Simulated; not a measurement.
A 20-atom cell of LaYO3 (Pnma) from a materials database at its r2SCAN geometry, run at 2 levels of theory. Calculated for a static, non-magnetic cell.

The PBE+SOC input:
```yaml
crystal:
  lattice:
    - [6.0891637351, 0.0, 0.0]
    - [0.0, 8.5263722352, 0.0]
    - [0.0, 0.0, 5.8841238845]
  atoms:
    - { symbol: La, position: [0.4509740101, 0.25, 0.9843022397] }
    - { symbol: La, position: [0.0490259899, 0.75, 0.4843022397] }
    - { symbol: La, position: [0.9509740101, 0.25, 0.5156977603] }
    - { symbol: La, position: [0.5490259899, 0.75, 0.0156977603] }
    - { symbol: "Y", position: [0.0, 0.0, 0.0] }
    - { symbol: "Y", position: [0.5, 0.0, 0.5] }
    - { symbol: "Y", position: [0.5, 0.5, 0.5] }
    - { symbol: "Y", position: [0.0, 0.5, 0.0] }
    - { symbol: O, position: [0.1937805365, 0.0690496893, 0.6919791015] }
    - { symbol: O, position: [0.3062194635, 0.9309503107, 0.1919791015] }
    - { symbol: O, position: [0.6937805365, 0.4309503107, 0.8080208985] }
    - { symbol: O, position: [0.8062194635, 0.5690496893, 0.3080208985] }
    - { symbol: O, position: [0.8062194635, 0.9309503107, 0.3080208985] }
    - { symbol: O, position: [0.6937805365, 0.0690496893, 0.8080208985] }
    - { symbol: O, position: [0.3062194635, 0.5690496893, 0.1919791015] }
    - { symbol: O, position: [0.1937805365, 0.4309503107, 0.6919791015] }
    - { symbol: O, position: [0.0595049604, 0.25, 0.1296157851] }
    - { symbol: O, position: [0.4404950396, 0.75, 0.6296157851] }
    - { symbol: O, position: [0.5595049604, 0.25, 0.3703842149] }
    - { symbol: O, position: [0.9404950396, 0.75, 0.8703842149] }
kpoints:
  mp_grid: { grid: [4, 4, 4] }
  band_path:
    path:
      - [0.0, 0.0, 0.0]
      - [0.5, 0.0, 0.0]
      - [0.5, 0.5, 0.0]
      - [0.0, 0.5, 0.0]
      - [0.0, 0.0, 0.5]
      - [0.5, 0.0, 0.5]
      - [0.5, 0.5, 0.5]
      - [0.0, 0.5, 0.5]
      - [0.125, 0.0, 0.302083]
    npoints: 1
hamiltonian:
  xc: pbe
scf:
  occupations: { method: fixed }
  n_extra_bands: 18
magnetization:
  noncollinear: true
  spin_orbit: true
output:
  forces: true
  stress: true
  eigenvalues: true
```

Main results, then, where recorded, the levels near the gap in eV from the Fermi energy (columns number the bands from 0), one row a point of the path (Γ, X, S, Y, Z, U, R, T, (1/8, 0, 0.302)):
```
Crystal: 20 atoms, lattice volume = 305.495 Å³
Symmetry: 8 space group operations + 8 with time reversal
Magnetic group: BNS 62.442 (UNI 540)
```
```
Basis set: ecut = 420 eV, 5971 PW (Γ)
k-points: 27 of 64
SCF 1 converged in 10 iterations: F = -47268.086584 eV  dr2 = 2.52e-8
Free energy (F): -47268.086584 eV
Fermi energy:    9.142286 eV
--- Forces (eV/Å), atoms counted from 1 ---
  atom   1  La      0.02916      0.00000      0.00899
  atom   2  La    -0.02916      0.00000      0.00899
  atom   3  La      0.02916      0.00000    -0.00899
  atom   4  La    -0.02916      0.00000    -0.00899
  atom   5  Y       0.00000      0.00000      0.00000
  atom   6  Y       0.00000      0.00000      0.00000
  atom   7  Y       0.00000      0.00000      0.00000
  atom   8  Y       0.00000      0.00000      0.00000
  atom   9  O     -0.02613      0.04166    -0.01947
  atom  10  O       0.02613    -0.04166    -0.01947
  atom  11  O     -0.02613    -0.04166      0.01947
  atom  12  O       0.02613      0.04166      0.01947
  atom  13  O       0.02613    -0.04166      0.01947
  atom  14  O     -0.02613      0.04166      0.01947
  atom  15  O       0.02613      0.04166    -0.01947
  atom  16  O     -0.02613    -0.04166    -0.01947
  atom  17  O       0.02618      0.00000      0.05505
  atom  18  O     -0.02618      0.00000      0.05505
  atom  19  O       0.02618      0.00000    -0.05505
  atom  20  O     -0.02618      0.00000    -0.05505
--- Stress (GPa, compression-positive) ---
        1.736726       0.000000       0.000000
        0.000000       1.920848       0.000000
        0.000000       0.000000       1.755872
  P = ⅓ Tr σ = 1.8045 GPa (18.045 kbar)
```

PBE+SOC gives an indirect gap of 4.37 eV, from k = (1/8, 0, 0.302) to Γ; the least direct gap is 4.42 eV at Γ.

r2SCAN. Against the first input these blocks differ (the band path and keys that only write files left aside):
```yaml
hamiltonian:
  xc: r2scan
scf:
  occupations: { method: fixed }
  n_extra_bands: 9
```
(magnetization left out)

```
Basis set: ecut = 500 eV, 7737 PW (Γ)
k-points: 27 of 64
SCF 1 converged in 8 iterations: F = -47364.718218 eV  dr2 = 3.16e-8
Free energy (F): -47364.718218 eV
Fermi energy:    8.838688 eV
--- Forces (eV/Å), atoms counted from 1 ---
  atom   1  La      0.00055      0.00000    -0.00072
  atom   2  La    -0.00055      0.00000    -0.00072
  atom   3  La      0.00055      0.00000      0.00072
  atom   4  La    -0.00055      0.00000      0.00072
  atom   5  Y       0.00000      0.00000      0.00000
  atom   6  Y       0.00000      0.00000      0.00000
  atom   7  Y       0.00000      0.00000      0.00000
  atom   8  Y       0.00000      0.00000      0.00000
  atom   9  O     -0.00071      0.00023      0.00011
  atom  10  O       0.00071    -0.00023      0.00011
  atom  11  O     -0.00071    -0.00023    -0.00011
  atom  12  O       0.00071      0.00023    -0.00011
  atom  13  O       0.00071    -0.00023    -0.00011
  atom  14  O     -0.00071      0.00023    -0.00011
  atom  15  O       0.00071      0.00023      0.00011
  atom  16  O     -0.00071    -0.00023      0.00011
  atom  17  O     -0.00008      0.00000      0.00020
  atom  18  O       0.00008      0.00000      0.00020
  atom  19  O     -0.00008      0.00000    -0.00020
  atom  20  O       0.00008      0.00000    -0.00020
--- Stress (GPa, compression-positive) ---
        0.004961       0.000000       0.000000
        0.000000       0.004483       0.000000
        0.000000       0.000000       0.003750
  P = ⅓ Tr σ = 0.0044 GPa (0.044 kbar)
```
```tsv
band_77	band_78	band_79	band_80	band_81	band_82
-0.221	-0.134	-0.045	4.986	5.234	5.257
-0.305	-0.055	-0.055	5.258	5.258	5.318
-0.107	-0.107	-0.107	5.280	5.280	5.280
-0.237	-0.187	-0.187	5.201	5.201	5.431
-0.268	-0.078	-0.078	5.118	5.118	5.376
-0.270	-0.177	-0.177	5.128	5.128	5.144
-0.237	-0.237	-0.237	5.136	5.136	5.136
-0.281	-0.112	-0.112	5.245	5.245	5.271
-0.196	-0.179	0.017	5.045	5.242	5.300
```

The r2SCAN gap is indirect, 4.97 eV (k = (1/8, 0, 0.302) to Γ), below the direct gap of 5.01 eV at Γ–Z (0.50 of the way from Γ). The mean stress is close to zero (0.00 GPa).

Totals of different functionals, or with and without spin-orbit coupling, can't be compared.

Only the levels marked +SOC include spin-orbit coupling.

Timing: 5 timed runs behind this (inputs of 20 atoms) took 8.3 to 37 s of wall time each (median 22 s), on one NVIDIA H100 GPU, with 2 threads of AMD EPYC 7R13 (Zen 3). Among them: r2SCAN single point, 8.3 s; PBE band structure, 8.8 s; PBE relaxation, 22 s; r2SCAN relaxation, 37 s. This isn't a like-for-like benchmark. The hosts were shared, so the times are rough. The program was a development build.
